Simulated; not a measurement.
# MgTe (Fm-3m): a series of runs

Aim: see how the results for MgTe move with the level of theory and the settings. Levels: PBEsol, PBE. Tasks: single point, equation of state, phonons.

Everything below comes from runs of the program. Logs are shortened: lines on timing, memory, paths and dates and some standing lists are left out, and cuts for length are marked.

### Step 1. Starting point

Symmetry: Fm-3m, No. 225, cubic system. Conventional cell: a = 5.945 Å, b = 5.945 Å, c = 5.945 Å, α = 90.00°, β = 90.00°, γ = 90.00°. Around Te (site symmetry m-3m) lie 6 Mg at 2.97 Å. Mg (site symmetry m-3m) has 6 Te at 2.97 Å as nearest neighbours.

The cell comes from a database or a generator and needn't be the stable form of this composition.

### Step 2. Single point, PBEsol, 24.69 Å³/atom (volume scaled by 0.94)

input.yaml reads:

```yaml
crystal:
  lattice:
    - [0.0, 2.9117170671, 2.9117170671]
    - [2.9117170671, 0.0, 2.9117170671]
    - [2.9117170671, 2.9117170671, 0.0]
  atoms:
    - { symbol: Te, position: [0.5, 0.5, 0.5] }
    - { symbol: Mg, position: [0.0, 0.0, 0.0] }
kpoints:
  mp_grid: { grid: [8, 8, 8] }
scf:
  occupations: { method: fermi_dirac, width: 0.05 }
hamiltonian:
  xc: pbesol
  pseudopotentials: { kind: all_electron, lapw: { basis_error: 0.001 } }
output:
  forces: true
  stress: true
  eigenvalues: true
```

Potentials or basis: all-electron LAPW, scalar-relativistic.

On the command line:

```console
> dft run input.yaml --threads 1 --pin off --max-ram 3072MiB --backend cpu --events-out ev --progress --plain --runs-dir out
```

Output:

```text
Warning: RAYON_NUM_THREADS=1 ignored (pool sized by the plan → 1); use --threads N
LAPW: plane waves up to 6.841 Å⁻¹, error target 1.0e-3 eV per atom; small_component_spin mean_spin; Mg in spheres of 1.332 Å, 10 of its electrons in bands, Dirac shells []; Te in spheres of 1.580 Å, 24 of its electrons in bands, Dirac shells [] (how accurate: hamiltonian.pseudopotentials.lapw.basis_error, Limitations)
Engine: dft, x86_64-unknown-linux-gnu
Pseudopotentials: kind: all_electron
Pseudopotential: Te, LAPW, valence charge 24, lapw/all_electron/scalar/gaussian/Te, Koelling and Harmon's equation, gaussian nucleus
Pseudopotential: Mg, LAPW, valence charge 10, lapw/all_electron/scalar/gaussian/Mg, Koelling and Harmon's equation, gaussian nucleus
Functional definition: PBEsol
  exchange = pbesol_x
  correlation = pbesol_c
Crystal: 2 atoms, lattice volume = 49.372 Å³
Basis set: ecut = 178.30939498660427 eV, 283 PW (Γ), exchange–correlation at level 2
Bands: 21, of which v1, the nominal top of the filled ones, is band 17 counted from 1 (16 counted from 0)
Symmetry: 48 space group operations
Space group: Fm-3m (ITA 225), of the structure as read, at distance tolerance 3.7e-5 Å
k-points: 29 of 512
Non-local potential: Te, projectors of the file, none
Non-local potential: Mg, projectors of the file, none
Initial density: superposition of atomic densities (chi_scale 0.1, normalization cell, long waves kept (reshape's long-wave potential 0.00 eV rms))
Initial wavefunctions: plane waves of lowest kinetic energy (no species holds an atomic orbital)
Functional: x = pbesol(κ = 0.804, μ = 0.12345679012345678), c = pbesol(β = 0.046)
iter 1 solved again at ethr=1.29e-3 eV; its pass at ethr=1.00e-1 eV (dr2=4.38e-1 eV) is discarded
SCF iter   1: F=—  HF=-190247.400146 eV  |F-HF|=—  |Δ(HF+E_count)|=         —  Δρ=2.08e-2  dr2=4.38e-1  ethr=1.29e-3  ⟨swp⟩=2.1  Hψ=4222  notcnv=0
preconditioner: auto → none  [insulator: Δε(μ)=0.987 eV  Ē_g=10.075 eV  σ=0.050 eV  W_gap=1.00  n_scr=14 (ndim 8)  ℏωp=14.9 eV  f_vac=0.000  D(μ)=0.00/eV (n_scr^D=0)  ε∞_Penn≈3.2]
iter 2 solved again at ethr=7.98e-5 eV; its pass at ethr=1.29e-3 eV (dr2=2.71e-2 eV) is discarded
SCF iter   2: F=—  HF=-190247.241314 eV  |F-HF|=—  |Δ(HF+E_count)|=   1.59e-1  Δρ=5.99e-3  dr2=2.71e-2  ethr=7.98e-5  ⟨swp⟩=2.0  Hψ=3111  notcnv=0
SCF iter   3: F=—  HF=-190247.234953 eV  |F-HF|=—  |Δ(HF+E_count)|=         —  Δρ=2.02e-3  dr2=2.82e-3  ethr=7.97e-5  ⟨swp⟩=2.0  Hψ=1752  notcnv=0
the basis was enlarged: its passes take 133.6 KiB over the memory plan, 1 of 1 planned eigensolver slots
SCF iter   4: F=—  HF=-190247.234793 eV  |F-HF|=—  |Δ(HF+E_count)|=   1.60e-4  Δρ=4.08e-4  dr2=5.22e-5  ethr=8.29e-6  ⟨swp⟩=2.0  Hψ=1751  notcnv=0
SCF iter   5: F=—  HF=-190247.234823 eV  |F-HF|=—  |Δ(HF+E_count)|=   3.03e-5  Δρ=6.91e-5  dr2=2.27e-6  ethr=1.54e-7  ⟨swp⟩=2.4  Hψ=1758  notcnv=0
SCF iter   6: F=-190247.234824 eV  HF=-190247.234824 eV  |F-HF|=4.05e-8  |Δ(HF+E_count)|=   1.04e-6  Δρ=6.72e-6  dr2=2.41e-8  ethr=6.68e-9  ⟨swp⟩=2.0  Hψ=1742  notcnv=0
SCF 1 converged in 6 iterations: F = -190247.234824 eV  dr2 = 2.41e-8
SCF converged after 6 iterations
Free energy (F): -190247.234824 eV
Harris-Foulkes:  -190247.234824 eV  (|F-HF|=4.05e-8)
Internal energy: -190247.234701 eV  (E = F + TS)
E sigma→0 (E₀):  -190247.234763 eV
Entropy (-TS):   -0.000123 eV (-0.061 meV/atom)
Fermi energy:    9.948757 eV
--- Per-component energies (eV) ---
  E_band       = -1437.283257
  E_kinetic    = 200606.012235
  E_xc         = -5149.042306
  E_electrostatic = -385704.204630  (all electrons and nuclei)
  E_smearing   = -0.000123  (= −TS)
  E_closure    = 0.000000  (closes the sum)
  E_atoms      = -190240.364189  (free atoms, spherical and without spin; not in F)
  Σ components = -190247.234824   (vs F -190247.234824, Δ=0.00e0)
  Basis errors (estimates in eV, not in F): energy 3.5e-4 per atom: plane waves 3.3e-4 (1.8e-4 summed), levels above the bands 3.3e-55, relativity 7.1e-9, radial functions 2.1e-5, core shells 5.9e-11; eigenvalues (radial functions only) 1.7e-6; not estimated: angular momenta, meshes, grids; target (lapw.basis_error) 1.0e-3; muffin-tin radii Mg 1.332 Å, Te 1.580 Å
--- Forces (eV/Å), atoms counted from 1 ---
  atom   1  Te    -0.00000000     0.00000000     0.00000000
  atom   2  Mg     0.00000000    -0.00000000     0.00000000
  max |Σ_I F_I| component: 5.83e-31 eV/Å
--- Stress (GPa, compression-positive) ---
        2.291814      -0.000000       0.000000
       -0.000000       2.291814       0.000000
        0.000000       0.000000       2.291814
  P = ⅓ Tr σ = 2.2918 GPa (22.918 kbar)
--- Band table (eV; the first three rows and the last of 29) ---
  k-point 0: bands = ["-148.5102", "-98.6160", "-98.6160", "-98.6160", "-65.9842", "-32.9298", "-32.9298", "-32.9298", "-26.0851", "-26.0851", "-26.0707", "-26.0707", "-26.0707", "-2.1448", "9.6823", "9.6823", "9.6823", "12.2116", "15.6153", "15.6153", "15.6153"]
  k-point 1: bands = ["-148.5102", "-98.6160", "-98.6160", "-98.6160", "-65.9842", "-32.9300", "-32.9299", "-32.9299", "-26.0850", "-26.0850", "-26.0705", "-26.0704", "-26.0704", "-2.0015", "8.4095", "9.5765", "9.5765", "13.0561", "15.4881", "15.8233", "15.8233"]
  k-point 2: bands = ["-148.5102", "-98.6160", "-98.6160", "-98.6160", "-65.9842", "-32.9306", "-32.9301", "-32.9301", "-26.0847", "-26.0847", "-26.0702", "-26.0696", "-26.0696", "-1.6077", "6.5390", "9.3538", "9.3538", "13.1996", "15.0887", "15.0887", "16.5193"]
  k-point 28: bands = ["-148.5102", "-98.6160", "-98.6160", "-98.6160", "-65.9841", "-32.9308", "-32.9308", "-32.9306", "-26.0857", "-26.0837", "-26.0693", "-26.0693", "-26.0668", "-0.4154", "6.1381", "6.1381", "6.7276", "13.1321", "15.0756", "16.0688", "16.0688"]
```

Run time: 2.6 s. Hardware: 1 thread of Intel Xeon 6975P-C (Granite Rapids), shared host; peak memory 0.3 GiB.

What came out:

| Item | Value |
| --- | --- |
| Free energy | -190247.2348 eV |
| Pressure | 2.3 GPa |
| Band gap on the k mesh | 0.47 eV, indirect (least direct gap 2.46 eV) |

Caveat: spin-orbit coupling is left out, which moves the levels of the heavy elements.

### Step 3. Single point, PBEsol, 25.21 Å³/atom (volume scaled by 0.96)

input.yaml: that of step 2 with these lines changed.

```diff
@@ -2,5 +2,5 @@
   lattice:
-    - [0.0, 2.9117170671, 2.9117170671]
-    - [2.9117170671, 0.0, 2.9117170671]
-    - [2.9117170671, 2.9117170671, 0.0]
+    - [0.0, 2.9322227925, 2.9322227925]
+    - [2.9322227925, 0.0, 2.9322227925]
+    - [2.9322227925, 2.9322227925, 0.0]
   atoms:
```

Potentials or basis: all-electron LAPW, scalar-relativistic.

On the command line:

```console
> dft run input.yaml --threads 1 --pin off --max-ram 3072MiB --backend cpu --events-out ev --progress --plain --runs-dir out
```

Wall time 2.7 s (1 thread of Intel Xeon 6975P-C (Granite Rapids), shared host); peak memory 0.29 GiB.

Results (log left out):

- Free energy: -190247.2458 eV
- Pressure: 1.1 GPa
- Band gap on the k mesh: 0.46 eV, indirect (least direct gap 2.39 eV)

Caveat: spin-orbit coupling is left out, which moves the levels of the heavy elements.

### Step 4. Single point, PBEsol, 25.74 Å³/atom (volume scaled by 0.98)

input.yaml: that of step 3 with these lines changed.

```diff
@@ -2,5 +2,5 @@
   lattice:
-    - [0.0, 2.9322227925, 2.9322227925]
-    - [2.9322227925, 0.0, 2.9322227925]
-    - [2.9322227925, 2.9322227925, 0.0]
+    - [0.0, 2.9524456577, 2.9524456577]
+    - [2.9524456577, 0.0, 2.9524456577]
+    - [2.9524456577, 2.9524456577, 0.0]
   atoms:
```

On the command line:

```console
> dft run input.yaml --threads 1 --pin off --max-ram 3072MiB --backend cpu --events-out ev --progress --plain --runs-dir out
```

It took 2.9 s on 1 thread of Intel Xeon 6975P-C (Granite Rapids), shared host; peak memory 0.28 GiB.

The run converged. Its results:

```
Free energy            : -190247.2494 eV
Pressure               : 0.0 GPa
Band gap on the k mesh : 0.45 eV, indirect (least direct gap 2.25 eV)
```

Caveat: spin-orbit coupling is left out, which moves the levels of the heavy elements.

### Step 5. Single point, PBEsol, 26.26 Å³/atom

input.yaml: that of step 4 with these lines changed.

```diff
@@ -2,5 +2,5 @@
   lattice:
-    - [0.0, 2.9524456577, 2.9524456577]
-    - [2.9524456577, 0.0, 2.9524456577]
-    - [2.9524456577, 2.9524456577, 0.0]
+    - [0.0, 2.97239522, 2.97239522]
+    - [2.97239522, 0.0, 2.97239522]
+    - [2.97239522, 2.97239522, 0.0]
   atoms:
```

On the command line:

```console
> dft run input.yaml --threads 1 --pin off --max-ram 3072MiB --backend cpu --events-out ev --progress --plain --runs-dir out
```

It took 2.7 s on 1 thread of Intel Xeon 6975P-C (Granite Rapids), shared host; peak memory 0.3 GiB.

The run converged. Its results:

- Free energy: -190247.2462 eV
- Pressure: -0.9 GPa
- Band gap on the k mesh: 0.44 eV, indirect (least direct gap 2.12 eV)

Caveat: spin-orbit coupling is left out, which moves the levels of the heavy elements.

### Step 6. Single point, PBEsol, 26.79 Å³/atom (volume scaled by 1.02)

input.yaml: that of step 5 with these lines changed.

```diff
@@ -2,5 +2,5 @@
   lattice:
-    - [0.0, 2.97239522, 2.97239522]
-    - [2.97239522, 0.0, 2.97239522]
-    - [2.97239522, 2.97239522, 0.0]
+    - [0.0, 2.9920805302, 2.9920805302]
+    - [2.9920805302, 0.0, 2.9920805302]
+    - [2.9920805302, 2.9920805302, 0.0]
   atoms:
```

Potentials or basis: all-electron LAPW, scalar-relativistic.

On the command line:

```console
> dft run input.yaml --threads 1 --pin off --max-ram 3072MiB --backend cpu --events-out ev --progress --plain --runs-dir out
```

Run time: 3.2 s. Hardware: 1 thread of Intel Xeon 6975P-C (Granite Rapids), shared host; peak memory 0.29 GiB.

The run converged. Its results:

| Item | Value |
| --- | --- |
| Free energy | -190247.2371 eV |
| Pressure | -1.8 GPa |
| Band gap on the k mesh | 0.43 eV, indirect (least direct gap 2.00 eV) |

Caveat: spin-orbit coupling is left out, which moves the levels of the heavy elements.

### Step 7. Single point, PBEsol, 27.31 Å³/atom (volume scaled by 1.04)

input.yaml: that of step 6 with these lines changed.

```diff
@@ -2,5 +2,5 @@
   lattice:
-    - [0.0, 2.9920805302, 2.9920805302]
-    - [2.9920805302, 0.0, 2.9920805302]
-    - [2.9920805302, 2.9920805302, 0.0]
+    - [0.0, 3.011510169, 3.011510169]
+    - [3.011510169, 0.0, 3.011510169]
+    - [3.011510169, 3.011510169, 0.0]
   atoms:
```

On the command line:

```console
> dft run input.yaml --threads 1 --pin off --max-ram 3072MiB --backend cpu --events-out ev --progress --plain --runs-dir out
```

It took 2.7 s on 1 thread of Intel Xeon 6975P-C (Granite Rapids), shared host; peak memory 0.3 GiB.

Results (log left out):

- Free energy: -190247.2225 eV
- Pressure: -2.6 GPa
- Band gap on the k mesh: 0.42 eV, indirect (least direct gap 1.88 eV)

Caveat: spin-orbit coupling is left out, which moves the levels of the heavy elements.

### Step 8. Single point, PBEsol, 27.84 Å³/atom (volume scaled by 1.06)

input.yaml: that of step 7 with these lines changed.

```diff
@@ -2,5 +2,5 @@
   lattice:
-    - [0.0, 3.011510169, 3.011510169]
-    - [3.011510169, 0.0, 3.011510169]
-    - [3.011510169, 3.011510169, 0.0]
+    - [0.0, 3.0306922796, 3.0306922796]
+    - [3.0306922796, 0.0, 3.0306922796]
+    - [3.0306922796, 3.0306922796, 0.0]
   atoms:
```

On the command line:

```console
> dft run input.yaml --threads 1 --pin off --max-ram 3072MiB --backend cpu --events-out ev --progress --plain --runs-dir out
```

Wall time 2.9 s (1 thread of Intel Xeon 6975P-C (Granite Rapids), shared host); peak memory 0.3 GiB.

It converged, with:

```
Free energy            : -190247.2031 eV
Pressure               : -3.3 GPa
Band gap on the k mesh : 0.41 eV, indirect (least direct gap 1.77 eV)
```

Caveat: spin-orbit coupling is left out, which moves the levels of the heavy elements.

### Step 9. Equation of state, PBEsol

Potentials or basis: all-electron LAPW, scalar-relativistic.

No new run: the results of the series are fitted here.

Results:

```yaml
Equilibrium_volume: 25.74 Å³/atom
Bulk_modulus: 50 GPa
Pressure_derivative_of_the_bulk_modulus: 4.2
```

Energy against volume, from the lowest point:
| volume (Å³/atom) | energy (meV/atom) |
| --- | --- |
| 24.686 | 7.27 |
| 25.211 | 1.77 |
| 25.736 | 0.00 |
| 26.262 | 1.57 |
| 26.787 | 6.14 |
| 27.312 | 13.42 |
| 27.837 | 23.14 |

The run has no spin-orbit coupling, so splittings on Te are missing.

### Step 10. Phonons, PBE

input.yaml reads:

```yaml
crystal:
  lattice:
    - [0.0, 2.97239522, 2.97239522]
    - [2.97239522, 0.0, 2.97239522]
    - [2.97239522, 2.97239522, 0.0]
  atoms:
    - { symbol: Te, position: [0.5, 0.5, 0.5] }
    - { symbol: Mg, position: [0.0, 0.0, 0.0] }
kpoints:
  mp_grid: { grid: [8, 8, 8] }
scf:
  occupations: { method: fermi_dirac, width: 0.05 }
hamiltonian:
  xc: pbe
  pseudopotentials: { kind: all_electron, lapw: { basis_error: 0.001 } }
output: {}
phonons:
  method: fd
  supercell: [1, 1, 1]
```

Potentials or basis: all-electron LAPW, scalar-relativistic.

On the command line:

```console
> dft run input.yaml --threads 1 --pin off --max-ram 3072MiB --backend cpu --events-out ev --progress --plain --runs-dir out
```

Output:

```text
Warning: RAYON_NUM_THREADS=1 ignored (pool sized by the plan → 1); use --threads N
LAPW: plane waves up to 6.933 Å⁻¹, error target 1.0e-3 eV per atom; small_component_spin mean_spin; Mg in spheres of 1.318 Å, 10 of its electrons in bands, Dirac shells []; Te in spheres of 1.565 Å, 24 of its electrons in bands, Dirac shells [] (how accurate: hamiltonian.pseudopotentials.lapw.basis_error, Limitations)
[... 4 set-up lines as earlier in the session ...]
Functional definition: PBE
  parameter kappa = 0.804
  parameter beta = 0.06672455060314922
[... 70 lines left out ...]
  k-point 2: bands = ["-149.4526", "-99.4918", "-99.4918", "-99.4918", "-67.2183", "-33.9726", "-33.9722", "-33.9722", "-26.8402", "-26.8402", "-26.8289", "-26.8285", "-26.8285", "-2.0664", "5.9274", "8.5938", "8.5938", "12.3291", "14.2730", "14.2730", "15.3794"]
  k-point 28: bands = ["-149.4526", "-99.4919", "-99.4919", "-99.4918", "-67.2183", "-33.9727", "-33.9727", "-33.9726", "-26.8408", "-26.8394", "-26.8282", "-26.8282", "-26.8264", "-1.0347", "5.6557", "5.6557", "6.1408", "12.1439", "14.1763", "15.3076", "15.3076"]
--- Phonons: 2 displaced members + reference (amplitude 0.01 Å, Σ member SCF iterations 10) ---
  symmetry images taken by strict's conditions (phonons.symmetry_images: auto; settled by no image being taken that strict refuses)
  ASR residual: 5.567e-4 → 0.000e0 eV/Å²; symmetrization residual: 1.078e-4 eV/Å²
  largest component of a force at the reference: 1.2e-30 eV/Å
  ASR residual per site (eV/Å²): 5.57e-4 1.13e-5
  Γ frequencies (cm⁻¹): 0.00 0.00 0.00 147.60 147.60 147.60
  density of states and harmonic sums: on the 18×18×18 q-mesh, interpolated from the force constants of a 1×1×1 supercell (no non-analytic term)
  largest difference from the sums on the solved wave vectors: F 6.90e-1 eV, S 9.49e-4 and C_V 2.58e-4 eV/K
  zero-point energy: 0.035370 eV/cell   skipped modes (ω ≤ 0): 3   left out of the sums: 8.57e-5 of the cell's modes: C_V's classical limit lies that fraction below 3 k_B per atom; for a crystal, a wire or a layer, F and S can be off by more, and a phonons.interpolated_qmesh denser along its periods is the remedy for the sampling
```

phdos.tsv:

```text
# omega_inv_cm	omega_thz	g_bin_mean(omega)[modes/inv_cm]
# format = dft-phdos/2
# interpolated_qmesh = 18 18 18
# force_constants_supercell = 1 1 1
# lo_to_splitting: not included (the non-analytic LO-TO correction is not applied to the interpolated dynamical matrix; polar crystals: no LO-TO splitting at GAMMA, and LO and other optical branches, acoustic branches and sound speeds, and with them the density of states and the thermodynamics, can be off between the wave vectors that the force constants were sampled on, most near GAMMA; a larger extent of the force constants narrows that region and is not shown to mend the acoustic slopes)
# g_bin_mean(omega): the modes in a bin one row spacing wide, centred on omega, divided by that spacing. A flat band (one whose frequency is the same at every q-point) is counted whole in the row whose bin holds it (on the edge of two bins, in the lower row). The modes of the run's own cell are the sum of g_bin_mean times the row spacing in inv_cm (a plain sum, not the trapezoid rule); for a one-atom cell on a GAMMA-only q-mesh every row is zero, so that sum is 0, not 3
0.000000	0.000000	2.335768e-8
0.295191	0.008850	6.072996e-7
0.590381	0.017699	2.289052e-6
0.885572	0.026549	5.091974e-6
1.180762	0.035398	9.016064e-6
1.475953	0.044248	1.406132e-5
[... 493 lines left out ...]
147.300111	4.415946	1.135936e-2
147.595302	4.424796	6.240481e-4
```

It took 20 s on 1 thread of Intel Xeon 6975P-C (Granite Rapids), shared host; peak memory 0.35 GiB.

Results:

```
Free energy                                             : -190337.3841 eV
Band gap on the k mesh                                  : 0.45 eV, indirect (least direct gap 2.20 eV)
Highest phonon frequency at Γ, LO-TO splitting left out : 148 cm⁻¹
```

Phonon frequencies in cm⁻¹ (negative: imaginary):
```csv
q point,frequencies
"(0.000, 0.000, 0.000)",0 0 0 148 148 148
```

Caveat: spin-orbit coupling is left out, which moves the levels of the heavy elements.
